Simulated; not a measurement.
Trial inputs on VO2

The reference input for the program (plane-wave DFT with PAW):

```yaml
crystal:
  lattice:
    - [2.512075, -1.533597, 0.0]
    - [2.512075, 1.533597, 0.0]
    - [-1.552908, 0.0, 4.803229]
  atoms:
    - { symbol: V, position: [0.0, 0.0, 0.0], spin: 2.0 }
    - { symbol: O, position: [0.738329, 0.738329, 0.20108] }
    - { symbol: O, position: [0.261671, 0.261671, 0.79892] }
basis:
  ecutwfc: 420
kpoints:
  mp_grid: { grid: [6, 6, 4] }
hamiltonian:
  xc: pbe
scf:
  occupations: { method: gaussian, width: 0.1 }
  lower_state_search: "off"
output:
  forces: true
  stress: true
  eigenvalues: true
  populations: true
magnetization:
  spin_polarized: true
```

Command:

```bash
dft run input.yaml --threads 1 --pin off --max-ram 1331MiB --backend cpu --events-out ev --progress --plain --runs-dir out
```

The run converges in 15 SCF iterations on 47 irreducible k-points: pressure -7.34 GPa, largest force 0.518 eV/Å, no gap, cell moment 1.00 μB.

Settings here are deliberately varied, not converged. Each trial's input is given as a difference from the reference's; energies are extrapolated to zero smearing where there is one, and pressure is positive in compression. Charged cells sit in a uniform background, and their pressures hang on that convention.

Problem. Trial 1:

```diff
 crystal:
   atoms:
-    - { symbol: V, position: [0.0, 0.0, 0.0], spin: 2.0 }
+    - { symbol: V, position: [0.0, 0.0, 0.0], spin: 0.9 }
 kpoints:
-  mp_grid: { grid: [6, 6, 4] }
+  mp_grid: { kspacing: 1.0 }
 hamiltonian:
+  dispersion: d3bj
 output:
+  dos: {}
```

How does this run end?

Solution. The run converges in 14 SCF iterations on 8 irreducible k-points: pressure -10.26 GPa, largest force 0.430 eV/Å, no gap, cell moment 1.00 μB.

Problem. Trial 2:

```diff
 crystal:
   atoms:
-    - { symbol: V, position: [0.0, 0.0, 0.0], spin: 2.0 }
+    - { symbol: V, position: [0.0, 0.0, 0.0], spin: 0.9 }
 kpoints:
-  mp_grid: { grid: [6, 6, 4] }
+  mp_grid: { grid: [2, 2, 1] }
```

What does the program give?

Solution. The run converges in 14 SCF iterations on 3 irreducible k-points: energy 126 meV per atom above the reference, pressure -6.88 GPa, largest force 0.720 eV/Å, no gap, cell moment 1.00 μB.

Problem. Trial 3 (origin moved):

```diff
 crystal:
   atoms:
-    - { symbol: V, position: [0.0, 0.0, 0.0], spin: 2.0 }
-    - { symbol: O, position: [0.738329, 0.738329, 0.20108] }
-    - { symbol: O, position: [0.261671, 0.261671, 0.79892] }
+    - { symbol: V, position: [0.497, 0.858, 0.423], spin: 0.9 }
+    - { symbol: O, position: [1.235329, 1.596329, 0.62408] }
+    - { symbol: O, position: [0.758671, 1.119671, 1.22192] }
 basis:
-  ecutwfc: 420
+  ecutwfc: "11 Ha"
 scf:
-  occupations: { method: gaussian, width: 0.1 }
+  occupations: { method: cold }
```

How does this run end?

Solution. The run converges in 14 SCF iterations on 47 irreducible k-points: energy 379 meV per atom above the reference, pressure -9.11 GPa, largest force 0.656 eV/Å, no gap, cell moment 1.00 μB. It warns that the cutoff lies under the recommended one, 420 eV for these potentials; that the state wasn't tested for a lower one.

Problem. Trial 4:

```diff
 crystal:
   atoms:
-    - { symbol: V, position: [0.0, 0.0, 0.0], spin: 2.0 }
+    - { symbol: V, position: [0.0, 0.0, 0.0], spin: 0.9 }
 basis:
-  ecutwfc: 420
+  ecutwfc: 500
 kpoints:
-  mp_grid: { grid: [6, 6, 4] }
+  mp_grid: { grid: [1, 1, 1] }
 hamiltonian:
-  xc: pbe
+  xc: r2scan
 scf:
+  mixing: { algorithm: msr1, beta: 0.55, ndim: 12 }
+  max_iter: 83
```

What does the program give?

Solution. The run converges in 13 SCF iterations on 1 irreducible k-point: pressure -9.51 GPa, largest force 6.920 eV/Å, gap on the sampled k-points 1.04 eV (the reference is a metal, so it comes from the sampling or the changed settings), cell moment 1.00 μB.

Problem. Trial 5:

```diff
 crystal:
   atoms:
-    - { symbol: V, position: [0.0, 0.0, 0.0], spin: 2.0 }
+    - { symbol: V, position: [0.0, 0.0, 0.0], spin: 0.9 }
+total_charge: -0.1
 basis:
-  ecutwfc: 420
+  ecutwfc: "22 Ry"
 kpoints:
-  mp_grid: { grid: [6, 6, 4] }
+  mp_grid: { grid: [2, 2, 1] }
 hamiltonian:
-  xc: pbe
+  xc: revpbe
 scf:
-  occupations: { method: gaussian, width: 0.1 }
+  occupations: { method: tetrahedron }
 output:
+  optics: { e_range: [0, 10], sigma: 0.2 }
```

What happens?

Solution. The run converges in 31 SCF iterations on 3 irreducible k-points: pressure -5.04 GPa (with the neutralising background of the charged cell), largest force 0.633 eV/Å, no gap, cell moment 1.10 μB. It warns that the printed bands weren't solved further after the SCF; that the cutoff lies under the recommended one, 420 eV for these potentials; that optics were asked on partly filled bands; that the state wasn't tested for a lower one; that forces and stress under tetrahedra may miss the energy's slope. Forces of revPBE on these PAW sets can be off by 10 %.

Problem. Trial 6:

```diff
 crystal:
   atoms:
-    - { symbol: V, position: [0.0, 0.0, 0.0], spin: 2.0 }
+    - { symbol: V, position: [0.0, 0.0, 0.0], spin: 0.9 }
+  symmetry: { detect: false }
 kpoints:
-  mp_grid: { grid: [6, 6, 4] }
+  mp_grid: { grid: [2, 2, 2] }
 scf:
-  occupations: { method: gaussian, width: 0.1 }
+  occupations: { method: tetrahedron_uncorrected }
+  max_iter: 80
+  convergence: { dr2_threshold: "1e-10 eV" }
```

How does this run end?

Solution. The run converges in 28 SCF iterations on 8 irreducible k-points: energy 138 meV per atom above the reference, pressure -5.68 GPa, largest force 0.579 eV/Å, no gap, cell moment 1.00 μB. It warns that the printed bands weren't solved further after the SCF.

Wall times with 3 atoms in the input: PBE+D3(BJ) single point, 3.9 s; revPBE single point, 5.6 s; PBE single point (4 runs), 2.8 to 16 s each; r2SCAN single point, 12 s. They ran on one thread (processor not recorded). Each time covers all that its run computed. The program was a development build.
